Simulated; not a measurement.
# Cu: one cell under several functionals, part 2 of 2

How much do pressure and electronic structure of Cu hang on the functional? The cell is held and solved under LDA, PBEsol, r²SCAN. Some runs scale the volume too.

Several functionals; a database cell (COD). The steps go on from the part before.

### 7 PBEsol, PAW

input.yaml reads:

```yaml
crystal:
  lattice:
    - [0.0, 1.8075, 1.8075]
    - [1.8075, 0.0, 1.8075]
    - [1.8075, 1.8075, 0.0]
  atoms:
    - { symbol: Cu, position: [0.0, 0.0, 0.0] }
kpoints:
  mp_grid: { grid: [19, 19, 19] }
  band_path:
    path:
      - [0.0, 0.0, 0.0]
      - [0.5, 0.0, 0.5]
      - [0.625, 0.25, 0.625]
      - [0.375, 0.375, 0.75]
      - [0.0, 0.0, 0.0]
      - [0.5, 0.5, 0.5]
      - [0.5, 0.25, 0.75]
      - [0.5, 0.0, 0.5]
    npoints: 5
scf:
  occupations: { method: fermi_dirac, width: 0.08 }
hamiltonian:
  xc: pbesol
  pseudopotentials: { kind: paw }
output:
  forces: true
  stress: true
  eigenvalues: true
  efg: { contact_densities: true }
  write_density: true
  write_potential: true
  elf: true
  volumetric_format: npy
```

On the command line:

```sh
> dft run input.yaml --threads 1 --pin off --max-ram 2048MiB --backend cpu --events-out ev --progress --plain --runs-dir out
```

The log of the run, shortened:

```text
[...]
Pseudopotentials: kind: paw
Pseudopotential: Cu, paw, valence charge 19, recommended cutoff 420 eV (normal)
Functional definition: PBEsol
[...]
Crystal: 1 atoms, lattice volume = 11.810 Å³
Basis set: ecut = 420 eV, 259 PW (Γ), exchange–correlation on 36×36×36 points (8 copies of the dense FFT grid, shifted against one another)
Bands: 14, of which v1, the nominal top of the filled ones, is band 10 counted from 1 (9 counted from 0)
Symmetry: 48 space group operations
Space group: Fm-3m (ITA 225), of the structure as read, at distance tolerance 2.3e-5 Å
k-points: 220 of 6859
[...]
SCF iter   1: F=—  HF=-6588.771219 eV  |F-HF|=—  |Δ(HF+E_count)|=         —  Δρ=2.14e-2  dr2=2.84e-2  ethr=1.77e-3  ⟨swp⟩=5.5  Hψ=15415  notcnv=0
[...]
NSCF: frozen V_eff on 36 k-points
SCF converged after 6 iterations
Free energy (F): -6588.764703 eV
[...]
E sigma→0 (E₀):  -6588.761070 eV
Entropy (-TS):   -0.007266 eV (-7.266 meV/atom)
Fermi energy:    16.619136 eV
[...]
--- Forces (eV/Å), atoms counted from 1 ---
  atom   1  Cu    -0.00000000     0.00000000     0.00000000
[...]
--- Stress (GPa, compression-positive) ---
       -6.537787       0.000000       0.000000
        0.000000      -6.537787       0.000000
       -0.000000       0.000000      -6.537787
  P = ⅓ Tr σ = -6.5378 GPa (-65.378 kbar)
--- PAW observables at the nuclei: V_zz in 10²¹ V/m², potentials from the cell's mean, atoms counted from 1 ---
  atom   1  Cu V_zz =    +0.000000   η = 0.0000   by run symmetry: forbidden
            electrostatic potential = -3761.392385 V   contact ρ = 147256.249327 e/Å³
--- Band table (eV; the first three rows and the last of 220) ---
  k-point 0: bands = ["-95.6769", "-53.1393", "-53.1393", "-53.1393", "7.1368", "13.5742", "13.5742", "13.5742", "14.4175", "14.4175", "39.1689", "41.6563", "41.6563", "41.6563"]
[...]
```

It took 4.4 s on 1 thread, shared host.

This run gives: pressure -6.54 GPa; no gap.

### 8 PBEsol, LAPW, volume × 0.96

input.yaml reads:

```yaml
crystal:
  lattice:
    - [0.0, 1.7830713297, 1.7830713297]
    - [1.7830713297, 0.0, 1.7830713297]
    - [1.7830713297, 1.7830713297, 0.0]
  atoms:
    - { symbol: Cu, position: [0.0, 0.0, 0.0] }
kpoints:
  mp_grid: { grid: [19, 19, 19] }
scf:
  occupations: { method: fermi_dirac, width: 0.08 }
hamiltonian:
  xc: pbesol
  pseudopotentials: { kind: all_electron, lapw: { basis_error: 0.00025 } }
output:
  forces: true
  stress: true
  eigenvalues: true
```

On the command line:

```sh
> dft run input.yaml --threads 1 --pin off --max-ram 2048MiB --backend cpu --events-out ev --progress --plain --runs-dir out
```

The log of the run, shortened:

```text
LAPW: plane waves up to 9.605 Å⁻¹, error target 2.5e-4 eV per atom; small_component_spin mean_spin; Cu in spheres of 1.261 Å, 19 of its electrons in bands, Dirac shells []
[...]
Pseudopotentials: kind: all_electron
Pseudopotential: Cu, LAPW, valence charge 19, Koelling and Harmon's equation, gaussian nucleus
Functional definition: PBEsol
[...]
Crystal: 1 atoms, lattice volume = 11.338 Å³
Basis set: ecut = 351.4876041269315 eV, 169 PW (Γ), exchange–correlation at level 2
Bands: 14, of which v1, the nominal top of the filled ones, is band 10 counted from 1 (9 counted from 0)
Symmetry: 48 space group operations
Space group: Fm-3m (ITA 225), of the structure as read, at distance tolerance 2.2e-5 Å
k-points: 220 of 6859
[...]
SCF iter   1: F=—  HF=-44998.901081 eV  |F-HF|=—  |Δ(HF+E_count)|=         —  Δρ=4.95e-2  dr2=1.26e-1  ethr=6.61e-4  ⟨swp⟩=2.6  Hψ=21959  notcnv=0
[...]
SCF iter   7: F=-44997.901000 eV  HF=-44997.901000 eV  |F-HF|=2.56e-8  |Δ(HF+E_count)|=   3.24e-8  Δρ=3.68e-6  dr2=8.61e-10  ethr=1.18e-10  ⟨swp⟩=3.0  Hψ=9190  notcnv=0
[...]
SCF converged after 7 iterations
Free energy (F): -44997.901000 eV
[...]
E sigma→0 (E₀):  -44997.897539 eV
Entropy (-TS):   -0.006922 eV (-6.922 meV/atom)
Fermi energy:    17.356319 eV
[...]
--- Forces (eV/Å), atoms counted from 1 ---
  atom   1  Cu     0.00000000    -0.00000000    -0.00000000
[...]
--- Stress (GPa, compression-positive) ---
       -0.425264      -0.000000       0.000000
       -0.000000      -0.425264      -0.000000
        0.000000      -0.000000      -0.425264
  P = ⅓ Tr σ = -0.4253 GPa (-4.253 kbar)
--- Band table (eV; the first three rows and the last of 220) ---
  k-point 0: bands = ["-95.0479", "-52.5027", "-52.5027", "-52.5027", "7.5517", "14.1750", "14.1750", "14.1750", "15.0728", "15.0728", "40.2199", "43.1273", "43.1273", "43.1273"]
[...]
```

Wall time 23 s (1 thread, shared host).

Read from it: pressure -0.43 GPa; no gap.

### 9 PBEsol, PAW, volume × 0.96

Edit input.yaml of step 8 so:

```diff
@@ -13,3 +13,3 @@
   xc: pbesol
-  pseudopotentials: { kind: all_electron, lapw: { basis_error: 0.00025 } }
+  pseudopotentials: { kind: paw }
 output:
@@ -18 +18,2 @@
   eigenvalues: true
+  efg: { contact_densities: true }
```

On the command line:

```sh
> dft run input.yaml --threads 1 --pin off --max-ram 2048MiB --backend cpu --events-out ev --progress --plain --runs-dir out
```

The log of the run, shortened:

```text
[...]
Pseudopotentials: kind: paw
Pseudopotential: Cu, paw, valence charge 19, recommended cutoff 420 eV (normal)
Functional definition: PBEsol
[...]
Crystal: 1 atoms, lattice volume = 11.338 Å³
Basis set: ecut = 420 eV, 229 PW (Γ), exchange–correlation on 36×36×36 points (8 copies of the dense FFT grid, shifted against one another)
Bands: 14, of which v1, the nominal top of the filled ones, is band 10 counted from 1 (9 counted from 0)
Symmetry: 48 space group operations
Space group: Fm-3m (ITA 225), of the structure as read, at distance tolerance 2.2e-5 Å
k-points: 220 of 6859
[...]
SCF iter   1: F=—  HF=-6588.781524 eV  |F-HF|=—  |Δ(HF+E_count)|=         —  Δρ=2.12e-2  dr2=2.63e-2  ethr=1.77e-3  ⟨swp⟩=5.4  Hψ=15476  notcnv=0
[...]
SCF iter   6: F=-6588.775326 eV  HF=-6588.775326 eV  |F-HF|=9.09e-13  |Δ(HF+E_count)|=  4.35e-10  Δρ=1.66e-7  dr2=9.73e-13  ethr=2.87e-12  ⟨swp⟩=1.7  Hψ=9810  notcnv=0
[...]
SCF converged after 6 iterations
Free energy (F): -6588.775326 eV
[...]
E sigma→0 (E₀):  -6588.771868 eV
Entropy (-TS):   -0.006916 eV (-6.916 meV/atom)
Fermi energy:    17.525622 eV
[...]
--- Forces (eV/Å), atoms counted from 1 ---
  atom   1  Cu    -0.00000000     0.00000000     0.00000000
[...]
--- Stress (GPa, compression-positive) ---
       -0.414041      -0.000000       0.000000
       -0.000000      -0.414041       0.000000
       -0.000000      -0.000000      -0.414041
  P = ⅓ Tr σ = -0.4140 GPa (-4.140 kbar)
--- PAW observables at the nuclei: V_zz in 10²¹ V/m², potentials from the cell's mean, atoms counted from 1 ---
  atom   1  Cu V_zz =    -0.000000   η = 0.0000   by run symmetry: forbidden
            electrostatic potential = -3762.220616 V   contact ρ = 147257.658600 e/Å³
--- Band table (eV; the first three rows and the last of 220) ---
  k-point 0: bands = ["-94.8820", "-52.3337", "-52.3337", "-52.3337", "7.7144", "14.3422", "14.3422", "14.3422", "15.2407", "15.2407", "40.3948", "43.1963", "43.1963", "43.1963"]
[...]
```

Run time: 4.5 s. Hardware: 1 thread, shared host.

In short: pressure -0.41 GPa; no gap.

### 10 r²SCAN, LAPW

input.yaml reads:

```yaml
crystal:
  lattice:
    - [0.0, 1.8075, 1.8075]
    - [1.8075, 0.0, 1.8075]
    - [1.8075, 1.8075, 0.0]
  atoms:
    - { symbol: Cu, position: [0.0, 0.0, 0.0] }
kpoints:
  mp_grid: { grid: [19, 19, 19] }
  band_path:
    path:
      - [0.0, 0.0, 0.0]
      - [0.5, 0.0, 0.5]
      - [0.625, 0.25, 0.625]
      - [0.375, 0.375, 0.75]
      - [0.0, 0.0, 0.0]
      - [0.5, 0.5, 0.5]
      - [0.5, 0.25, 0.75]
      - [0.5, 0.0, 0.5]
    npoints: 5
scf:
  occupations: { method: fermi_dirac, width: 0.08 }
hamiltonian:
  xc: r2scan
  pseudopotentials: { kind: all_electron, lapw: { basis_error: 0.00025 } }
output:
  forces: true
  stress: true
  eigenvalues: true
```

On the command line:

```sh
> dft run input.yaml --threads 1 --pin off --max-ram 2048MiB --backend cpu --events-out ev --progress --plain --runs-dir out
```

The log of the run, shortened:

```text
LAPW: plane waves up to 9.454 Å⁻¹, error target 2.5e-4 eV per atom; small_component_spin mean_spin; Cu in spheres of 1.278 Å, 19 of its electrons in bands, Dirac shells []
[...]
Pseudopotentials: kind: all_electron
Pseudopotential: Cu, LAPW, valence charge 19, Koelling and Harmon's equation, gaussian nucleus
Functional definition: r2SCAN
[...]
Crystal: 1 atoms, lattice volume = 11.810 Å³
Basis set: ecut = 340.54601620833574 eV, 169 PW (Γ), exchange–correlation at level 3
Bands: 14, of which v1, the nominal top of the filled ones, is band 10 counted from 1 (9 counted from 0)
Symmetry: 48 space group operations
Space group: Fm-3m (ITA 225), of the structure as read, at distance tolerance 2.3e-5 Å
k-points: 220 of 6859
[...]
SCF iter   1: F=—  HF=-45042.250290 eV  |F-HF|=—  |Δ(HF+E_count)|=         —  Δρ=3.61e-2  dr2=7.26e-2  dr2_τ=1.99e0  ethr=3.81e-4  ⟨swp⟩=2.8  Hψ=22173  notcnv=0
[...]
SCF iter   7: F=-45041.771867 eV  HF=-45041.771867 eV  |F-HF|=7.49e-9  |Δ(HF+E_count)|=   5.76e-7  Δρ=4.12e-6  dr2=1.05e-9  dr2_τ=1.60e-8  ethr=3.30e-10  ⟨swp⟩=3.0  Hψ=9408  notcnv=0
[...]
NSCF: frozen V_eff on 36 k-points
SCF converged after 7 iterations
Free energy (F): -45041.771867 eV
[...]
E sigma→0 (E₀):  -45041.768330 eV
Entropy (-TS):   -0.007073 eV (-7.073 meV/atom)
Fermi energy:    16.447711 eV
[...]
--- Forces (eV/Å), atoms counted from 1 ---
  atom   1  Cu     0.00000000     0.00000000    -0.00000000
[...]
--- Stress (GPa, compression-positive) ---
       -4.916004      -0.000000       0.000000
       -0.000000      -4.916004       0.000000
        0.000000       0.000000      -4.916004
  P = ⅓ Tr σ = -4.9160 GPa (-49.160 kbar)
--- Band table (eV; the first three rows and the last of 220) ---
  k-point 0: bands = ["-100.0485", "-55.8083", "-55.8083", "-55.8083", "6.6801", "13.2945", "13.2945", "13.2945", "14.1142", "14.1142", "39.7873", "42.8102", "42.8102", "42.8102"]
[...]
```

Wall time 31 s (1 thread, shared host).

Result: pressure -4.92 GPa; no gap.

### 11 r²SCAN, PAW

Edit input.yaml of step 10 so:

```diff
@@ -24,3 +24,3 @@
   xc: r2scan
-  pseudopotentials: { kind: all_electron, lapw: { basis_error: 0.00025 } }
+  pseudopotentials: { kind: paw }
 output:
@@ -29 +29,6 @@
   eigenvalues: true
+  efg: { contact_densities: true }
+  write_density: true
+  write_potential: true
+  elf: true
+  volumetric_format: npy
```

On the command line:

```sh
> dft run input.yaml --threads 1 --pin off --max-ram 2048MiB --backend cpu --events-out ev --progress --plain --runs-dir out
```

The log of the run, shortened:

```text
[...]
Pseudopotentials: kind: paw
Pseudopotential: Cu, paw, valence charge 19, recommended cutoff 500 eV (meta_gga)
Functional definition: r2SCAN
[...]
Crystal: 1 atoms, lattice volume = 11.810 Å³
Basis set: ecut = 500 eV, 307 PW (Γ), exchange–correlation on 80×80×80 points (64 copies of the dense FFT grid, shifted against one another)
Bands: 14, of which v1, the nominal top of the filled ones, is band 10 counted from 1 (9 counted from 0)
Symmetry: 48 space group operations
Space group: Fm-3m (ITA 225), of the structure as read, at distance tolerance 2.3e-5 Å
k-points: 220 of 6859
[...]
SCF iter   1: F=—  HF=-6631.252332 eV  |F-HF|=—  |Δ(HF+E_count)|=         —  Δρ=3.98e-2  dr2=1.02e-1  dr2_τ=8.38e-4  ethr=1.77e-3  ⟨swp⟩=5.4  Hψ=15365  notcnv=0
[...]
NSCF: frozen V_eff on 36 k-points
SCF converged after 6 iterations
Free energy (F): -6631.233912 eV
[...]
E sigma→0 (E₀):  -6631.230375 eV
Entropy (-TS):   -0.007075 eV (-7.075 meV/atom)
Fermi energy:    16.604011 eV
[...]
--- Forces (eV/Å), atoms counted from 1 ---
  atom   1  Cu    -0.00000000     0.00000000     0.00000000
[...]
--- Stress (GPa, compression-positive) ---
       -4.860718       0.000000       0.000000
        0.000000      -4.860718       0.000000
        0.000000      -0.000000      -4.860718
  P = ⅓ Tr σ = -4.8607 GPa (-48.607 kbar)
--- PAW observables at the nuclei: V_zz in 10²¹ V/m², potentials from the cell's mean, atoms counted from 1 ---
  atom   1  Cu V_zz =    +0.000000   η = 0.0000   by run symmetry: forbidden
            electrostatic potential = -3762.325494 V   contact ρ = 147423.396520 e/Å³
--- Band table (eV; the first three rows and the last of 220) ---
  k-point 0: bands = ["-99.8837", "-55.6453", "-55.6453", "-55.6453", "6.8315", "13.4465", "13.4465", "13.4465", "14.2668", "14.2668", "39.9432", "42.7893", "42.7893", "42.7893"]
[...]
```

It took 7.4 s on 1 thread, shared host.

This run gives: pressure -4.86 GPa; no gap.

### 12 Comparison

```
                        run  pressure (GPa)  SCF cycles, all passes
                  LDA, LAPW          -12.62                       7
                   LDA, PAW          -12.59                       6
   LDA, LAPW, volume × 1.04          -16.91                       7
    LDA, PAW, volume × 1.04          -16.89                       6
               PBEsol, LAPW           -6.54                       7
                PBEsol, PAW           -6.54                       6
PBEsol, LAPW, volume × 0.96           -0.43                       7
 PBEsol, PAW, volume × 0.96           -0.41                       6
               r²SCAN, LAPW           -4.92                       7
                r²SCAN, PAW           -4.86                       6
```

### 13 Outcome

What follows sums up all 2 parts.

| quantity | value |
| --- | --- |
| pressure, LDA (LAPW) | -12.62 GPa |
| pressure, PBEsol (LAPW) | -6.54 GPa |
| pressure, r²SCAN (LAPW) | -4.92 GPa |
| pressure, LDA, LAPW, volume × 1.04 | -16.91 GPa |
| pressure, PBEsol, LAPW, volume × 0.96 | -0.43 GPa |

**Reading.** At the same cell the pressure rises in the order LDA (-12.6 GPa) < PBEsol (-6.5 GPa) < r²SCAN (-4.9 GPa) (LAPW): the lower it is, the smaller the cell that the functional wants. A straight line through the two PBEsol volumes puts zero pressure near 11.31 Å³/atom. Over the pairs set side by side here (LDA, LDA, PBEsol, PBEsol, r²SCAN), PAW stays within 0.06 GPa of LAPW.
